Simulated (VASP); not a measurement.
# Zr2Si3 in VASP: work function with PBE

Aim: the work function of Zr2Si3 with PBE.

Everything below comes from runs of VASP 6.6.1. Logs are shortened: lines on timing, memory, paths and dates and some standing lists are left out, and cuts for length are marked.

## (1) The cell of the first run

The cell holds a slab with vacuum, 10 atoms: a = 3.672 Å, b = 3.706 Å, c = 25.474 Å, α = 90.00°, β = 90.00°, γ = 90.00°.

## (2) Work function, PBE (the (0 1 0) slab of ZrSi2, cut from the database cell, not relaxed)

INCAR reads:

```
SYSTEM = Zr2Si3
ALGO = Normal
DIPOL = 0.5 0.5 0.500
EDIFF = 1E-6
ENCUT = 520
GGA = PE
IDIPOL = 3
ISIF = 2
ISMEAR = 0
LASPH = .True.
LCHARG = .True.
LDIPOL = .True.
LELF = .True.
LREAL = .False.
LVACPOTAV = .True.
LVHAR = .True.
LWAVE = .False.
NELM = 100
PREC = Accurate
SIGMA = 0.05
```

KPOINTS reads:

```
k-points
0
Gamma
  7 7 1
  0 0 0
```

POSCAR reads:

```
Zr2Si3
1.0
    3.6720000000      0.0000000000      0.0000000000
    0.0000000000      3.7060000000      0.0000000000
    0.0000000000      0.0000000000     25.4736380000
Zr Si
4 6
Direct
    0.7500000000      0.5000000000      0.2944220217
    0.2500000000      0.5000000000      0.4163574123
    0.7500000000      0.0000000000      0.5836425877
    0.2500000000      0.0000000000      0.7055779783
    0.2500000000      0.0000000000      0.3251950899
    0.7500000000      0.0000000000      0.3855843441
    0.7500000000      0.5000000000      0.4997686235
    0.2500000000      0.0000000000      0.5002313765
    0.2500000000      0.5000000000      0.6144156559
    0.7500000000      0.5000000000      0.6748049101
```

Potentials or basis: VASP PAW PBE potentials, release 64 (Zr_sv, Si).

Launch:

```bash
$ cat potpaw_PBE.64/Zr_sv/POTCAR potpaw_PBE.64/Si/POTCAR > POTCAR
$ mpirun -np 1 vasp_std > vasp.out
```

OUTCAR:

```text
SYSTEM = Zr2Si3
   EDIFF = 1E-6
   ENCUT = 520
   GGA = PE
   ISIF = 2
   ISMEAR = 0
   LASPH = .True.
   LREAL = .False.
   NELM = 100
   PREC = Accurate

 ion  position               nearest neighbor table
   1  0.750  0.500  0.294-   5 2.72   5 2.72   5 2.72   5 2.72   6 2.97   6 2.97   2 3.61   2 3.61

   2  0.250  0.500  0.416-   6 2.72   6 2.72   6 2.72   6 2.72   7 2.81   7 2.81   8 2.83   8 2.83
                             5 2.97   5 2.97   1 3.61   1 3.61
   3  0.750  0.000  0.584-   9 2.72   9 2.72   9 2.72   9 2.72   8 2.81   8 2.81   7 2.83   7 2.83
                            10 2.97  10 2.97   4 3.61   4 3.61
   4  0.250  0.000  0.706-  10 2.72  10 2.72  10 2.72  10 2.72   9 2.97   9 2.97   3 3.61   3 3.61

   5  0.250  0.000  0.325-   6 2.40   6 2.40   1 2.72   1 2.72   1 2.72   1 2.72   2 2.97   2 2.97

   6  0.750  0.000  0.386-   5 2.40   5 2.40   2 2.72   2 2.72   2 2.72   2 2.72   1 2.97   1 2.97

   7  0.750  0.500  0.500-   8 2.61   8 2.61   8 2.61   8 2.61   2 2.81   2 2.81   3 2.83   3 2.83

   8  0.250  0.000  0.500-   7 2.61   7 2.61   7 2.61   7 2.61   3 2.81   3 2.81   2 2.83   2 2.83

   9  0.250  0.500  0.614-  10 2.40  10 2.40   3 2.72   3 2.72   3 2.72   3 2.72   4 2.97   4 2.97

  10  0.750  0.500  0.675-   9 2.40   9 2.40   4 2.72   4 2.72   4 2.72   4 2.72   3 2.97   3 2.97

  LATTYP: Found a simple orthorhombic cell.
 ALAT       =     3.6720000000
 B/A-ratio  =     1.0092592593
 C/A-ratio  =     6.9372652505

  Lattice vectors:

 A1 = (   3.6720000000,   0.0000000000,   0.0000000000)
 A2 = (   0.0000000000,   3.7060000000,   0.0000000000)
 A3 = (   0.0000000000,   0.0000000000,  25.4736380000)

Analysis of symmetry for initial positions (statically):
=====================================================================
 Subroutine PRICEL returns:
 Original cell was already a primitive cell.

 Routine SETGRP: Setting up the symmetry group for a
 simple orthorhombic supercell.

 Subroutine GETGRP returns: Found  8 space group operations
 (whereof  2 operations were pure point group operations)
 out of a pool of  8 trial point group operations.

The static configuration has the point symmetry C_1h.
 The point group associated with its full space group is D_2h.

Analysis of symmetry for dynamics (positions and initial velocities):
=====================================================================
 Subroutine PRICEL returns:
 Original cell was already a primitive cell.

 Routine SETGRP: Setting up the symmetry group for a
 simple orthorhombic supercell.

 Subroutine GETGRP returns: Found  8 space group operations
 (whereof  2 operations were pure point group operations)
 out of a pool of  8 trial point group operations.

The dynamic configuration has the point symmetry C_1h.
 The point group associated with its full space group is D_2h.

 Subroutine INISYM returns: Found  8 space group operations
 (whereof  2 operations are pure point group operations),
 and found     1 'primitive' translations

----------------------------------------------------------------------------------------

                                     Primitive cell

  volume of cell :     346.6563

  direct lattice vectors                    reciprocal lattice vectors
     3.672000000  0.000000000  0.000000000     0.272331155  0.000000000  0.000000000
     0.000000000  3.706000000  0.000000000     0.000000000  0.269832704  0.000000000
     0.000000000  0.000000000 25.473638000     0.000000000  0.000000000  0.039256270

  length of vectors
     3.672000000  3.706000000 25.473638000     0.272331155  0.269832704  0.039256270

  position of ions in fractional coordinates (direct lattice)
     0.750000000  0.500000000  0.294422022
     0.250000000  0.500000000  0.416357412
     0.750000000  0.000000000  0.583642588
     0.250000000  0.000000000  0.705577978
     0.250000000  0.000000000  0.325195090
     0.750000000  0.000000000  0.385584344
     0.750000000  0.500000000  0.499768624
     0.250000000  0.000000000  0.500231376
     0.250000000  0.500000000  0.614415656
     0.750000000  0.500000000  0.674804910

  ion indices of the primitive-cell ions
   primitive index   ion index
                 1           1
                 2           2
                 3           3
                 4           4
                 5           5
                 6           6
                 7           7
                 8           8
                 9           9
                10          10

----------------------------------------------------------------------------------------

 KPOINTS: k-points

Automatic generation of k-mesh.
 Grid dimensions read from file:
 generate k-points for:    7    7    1

 Generating k-lattice:

  Cartesian coordinates                     Fractional coordinates (reciprocal lattice)
     0.038904451  0.000000000  0.000000000     0.142857143  0.000000000  0.000000000
     0.000000000  0.038547529  0.000000000     0.000000000  0.142857143  0.000000000
     0.000000000  0.000000000  0.039256270     0.000000000  0.000000000  1.000000000

  Length of vectors
     0.038904451  0.038547529  0.039256270

  Shift w.r.t. Gamma in fractional coordinates (k-lattice)
     0.000000000  0.000000000  0.000000000

 Subroutine IBZKPT returns following result:
 ===========================================

 Found     16 irreducible k-points:

 Following reciprocal coordinates:
            Coordinates               Weight
  0.000000  0.000000  0.000000      1.000000
  0.142857  0.000000  0.000000      2.000000
  0.285714  0.000000  0.000000      2.000000
  0.428571  0.000000  0.000000      2.000000
  0.000000  0.142857  0.000000      2.000000
  0.142857  0.142857  0.000000      4.000000
[... 8 lines left out ...]
  0.285714  0.428571  0.000000      4.000000
  0.428571  0.428571  0.000000      4.000000
   k-points           NKPTS =     16   k-points in BZ     NKDIM =     16   number of bands    NBANDS=     43
   number of dos      NEDOS =    301   number of ions     NIONS =     10
   total plane-waves  NPLWV = 150528
   dimension x,y,z NGX =    28 NGY =   28 NGZ =  192
   dimension x,y,z NGXF=    56 NGYF=   56 NGZF=  384
   ions per type =               4   6
   NGX,Y,Z   is equivalent  to a cutoff of  12.68, 12.56, 12.53 a.u.
   NGXF,Y,Z  is equivalent  to a cutoff of  25.35, 25.12, 25.06 a.u.
 SYSTEM =  Zr2Si3
   PREC   = accura    normal or accurate (medium, high low for compatibility)
   ISTART =      0    job   : 0-new  1-cont  2-samecut
   ICHARG =      2    charge: 1-file 2-atom 10-const
   ISPIN  =      1    spin polarized calculation?
   LNONCOLLINEAR =      F non collinear calculations
   LSORBIT =      F    spin-orbit coupling
   LASPH  =      T    aspherical Exc in radial PAW
   ENCUT  =  520.0 eV  38.22 Ry    6.18 a.u.   6.83  6.89 47.36*2*pi/ulx,y,z
   NELM   =    100;   NELMIN=  2; NELMDL= -5     # of ELM steps
   EDIFF  = 0.1E-05   stopping-criterion for ELM
   LREAL  =      F    real-space projection
   EDIFFG = 0.1E-04   stopping-criterion for IOM
   NSW    =      0    number of steps for IOM
   IBRION =     -1    ionic relax: 0-MD 1-quasi-New 2-CG
   NFREE  =      0    steps in history (QN), initial steepest desc. (CG)
   ISIF   =      2    stress and relaxation
   ISYM   =      2    0-nonsym 1-usesym 2-fastsym
   POTIM  = 0.5000    time-step for ionic-motion
   TEBEG  =    0.0;   TEEND  =   0.0 temperature during run
   PSTRESS=    0.0 pullay stress
   NELECT =      72.0000    total number of electrons
   NUPDOWN=      -1.0000    fix difference up-down
   EMIN   =  10.00;   EMAX   =-10.00  energy-range for DOS
   EFERMI =   0.00;   METHOD = LEGACY
   ISMEAR =     0;   SIGMA  =   0.05  broadening in eV -4-tet -1-fermi 0-gaus
   EFERMI_NEDOS =   21; number of points for ismear=-14 and -15
   IALGO  =     38    algorithm
   IMIX   =      4    mixing-type and parameters
     AMIX     =   0.40;   BMIX     =  1.00
     AMIX_MAG =   1.60;   BMIX_MAG =  1.00
  volume/ion in A,a.u.               =      34.67       233.94
  Fermi-wavevector in a.u.,A,eV,Ry     =   0.969511  1.832110 12.788812  0.939951
  Thomas-Fermi vector in A             =   2.099569
   LORBIT       =      0    0 simple, 1 ext, 2 COOP (PROOUT), +10 PAW based schemes
   GGA     = PE    functional components
   LHFCALC =     F    Hartree Fock is set to
   AEXX    =    0.0000 exact exchange contribution
   IVDW    =     0    specifies the selected vdW correction
   LEPSILON=     F    determine dielectric tensor
   LRPA    =     F    only Hartree local field effects (RPA)
 non-spin polarized calculation
 Gauss-broadening in eV      SIGMA  =   0.05
  energy-cutoff  :      520.00
  volume of cell :      346.66
 maximum number of plane-waves:      9373
 NGX is ok and might be reduce to    28
   NGX = 13   NGY = 13   NGZ = 95

 dipolmoment           0.000000      0.000000      0.000000 electrons x Angstroem

 number of electron      72.0000000 magnetization

 dipolmoment           0.000000      0.000000     -0.000000 electrons x Angstroem

 Free energy of the ion-electron system (eV)
  ---------------------------------------------------
  ext. energy  EPLUGINS =         0.00000000
  ---------------------------------------------------
  free energy    TOTEN  =       -70.42961613 eV

  energy without entropy =      -70.41941299  energy(sigma->0) =      -70.42451456

 E-fermi :   3.3147     XC(G=0):  -6.4508

 val. band max:        3.3113233939   @ k =   0.2857   0.1429   0.0000
 cond. band min:       3.3264393081   @ k =   0.1429   0.1429   0.0000
 fundamental gap:      0.0151159142
 Fermi energy:         3.3147034822

 k-point     1 :       0.0000    0.0000    0.0000
  band No.  band energies     occupation
      1     -46.0652      2.00000
      2     -46.0652      2.00000
      3     -45.3636      2.00000
      4     -45.3633      2.00000
      5     -24.2794      2.00000
      6     -24.2793      2.00000
[... 35 lines left out ...]
     42       4.9576      0.00000
     43       5.1098      0.00000

 k-point     2 :       0.1429    0.0000    0.0000
  band No.  band energies     occupation
      1     -46.0635      2.00000
      2     -46.0635      2.00000
      3     -45.3618      2.00000
      4     -45.3615      2.00000
      5     -24.2758      2.00000
      6     -24.2757      2.00000
[... 35 lines left out ...]
     42       4.6451      0.00000
     43       4.7130      0.00000

 k-point     3 :       0.2857    0.0000    0.0000
  band No.  band energies     occupation
      1     -46.0597      2.00000
      2     -46.0597      2.00000
      3     -45.3576      2.00000
      4     -45.3574      2.00000
      5     -24.2677      2.00000
      6     -24.2677      2.00000
[... 35 lines left out ...]
     42       4.3409      0.00000
     43       4.4350      0.00000

 k-point     4 :       0.4286    0.0000    0.0000
  band No.  band energies     occupation
      1     -46.0567      2.00000
      2     -46.0567      2.00000
      3     -45.3542      2.00000
      4     -45.3541      2.00000
      5     -24.2612      2.00000
      6     -24.2612      2.00000
[... 495 lines left out ...]
     42       5.0234      0.00000
     43       5.0677      0.00000

 k-point    15 :       0.2857    0.4286    0.0000
  band No.  band energies     occupation
      1     -46.0522      2.00000
      2     -46.0522      2.00000
      3     -45.3492      2.00000
      4     -45.3491      2.00000
      5     -24.2510      2.00000
      6     -24.2510      2.00000
[... 35 lines left out ...]
     42       5.3741      0.00000
     43       5.5177      0.00000

 k-point    16 :       0.4286    0.4286    0.0000
  band No.  band energies     occupation
      1     -46.0492      2.00000
      2     -46.0492      2.00000
      3     -45.3460      2.00000
      4     -45.3459      2.00000
      5     -24.2453      2.00000
      6     -24.2453      2.00000
[... 35 lines left out ...]
     42       5.5023      0.00000
     43       5.5979      0.00000

------------------------ aborting loop because EDIFF is reached ----------------------------------------

  FORCE on cell =-STRESS in cart. coord.  units (eV):
  Direction    XX          YY          ZZ          XY          YZ          ZX
  --------------------------------------------------------------------------------------
  -------------------------------------------------------------------------------------
  Total        0.0053885     -3.5339807     -2.3786935     -0.0000000      0.0000000      0.0000000
  in kB        0.0249045    -16.3333661    -10.9938552     -0.0000000      0.0000000      0.0000000
  external PRESSURE =      -9.1007723 kB  Pullay stress =       0.0000000 kB

 VOLUME and BASIS-vectors are now :
 -----------------------------------------------------------------------------
  energy-cutoff  :      520.00
  volume of cell :      346.66
      direct lattice vectors                 reciprocal lattice vectors
     3.672000000  0.000000000  0.000000000     0.272331155  0.000000000  0.000000000
     0.000000000  3.706000000  0.000000000     0.000000000  0.269832704  0.000000000
     0.000000000  0.000000000 25.473638000     0.000000000  0.000000000  0.039256270

 POSITION                                       TOTAL-FORCE (eV/Angst)
 -----------------------------------------------------------------------------------
      2.75400      1.85300      7.50000         0.000000      0.000000      1.341669
      0.91800      1.85300     10.60614        -0.000000      0.000000     -0.065410
      2.75400      0.00000     14.86750        -0.000000     -0.000000      0.065410
      0.91800      0.00000     17.97364        -0.000000     -0.000000     -1.341669
      0.91800      0.00000      8.28390        -0.000000      0.000000     -1.105324
      2.75400      0.00000      9.82224        -0.000000     -0.000000     -0.275536
      2.75400      1.85300     12.73092        -0.000000      0.000000     -0.013976
      0.91800      0.00000     12.74271        -0.000000     -0.000000      0.013976
      0.91800      1.85300     15.65140        -0.000000      0.000000      0.275536
      2.75400      1.85300     17.18974        -0.000000      0.000000      1.105324
 -----------------------------------------------------------------------------------
    total drift:                                0.000000     -0.000000     -0.000000

  FREE ENERGIE OF THE ION-ELECTRON SYSTEM (eV)
  ---------------------------------------------------
  free  energy   TOTEN  =       -70.4296161283 eV

  energy  without entropy=      -70.4194129861  energy(sigma->0) =      -70.42451456

 vacuum level on the upper side and lower side of the slab         6.817         6.817
```

It took 6.8 min on 1 thread of Intel Xeon Platinum 8488C (Sapphire Rapids), shared host; peak memory 0.46 GiB.

What came out:

```yaml
Free_energy: -70.4296 eV
Largest_force: 1.342 eV/Å
Band_gap_on_the_k_mesh: none (metal or under the smearing width)
Work_function_of_the_upper_face: 3.50 eV
Work_function_of_the_lower_face: 3.50 eV
```

Forces in eV/Å, atoms in the order of the input:
```
Zr   0.000  0.000  1.342
Zr   0.000  0.000 -0.065
Zr   0.000  0.000  0.065
Zr   0.000  0.000 -1.342
Si   0.000  0.000 -1.105
Si   0.000  0.000 -0.276
Si   0.000  0.000 -0.014
Si   0.000  0.000  0.014
Si   0.000  0.000  0.276
Si   0.000  0.000  1.105
```
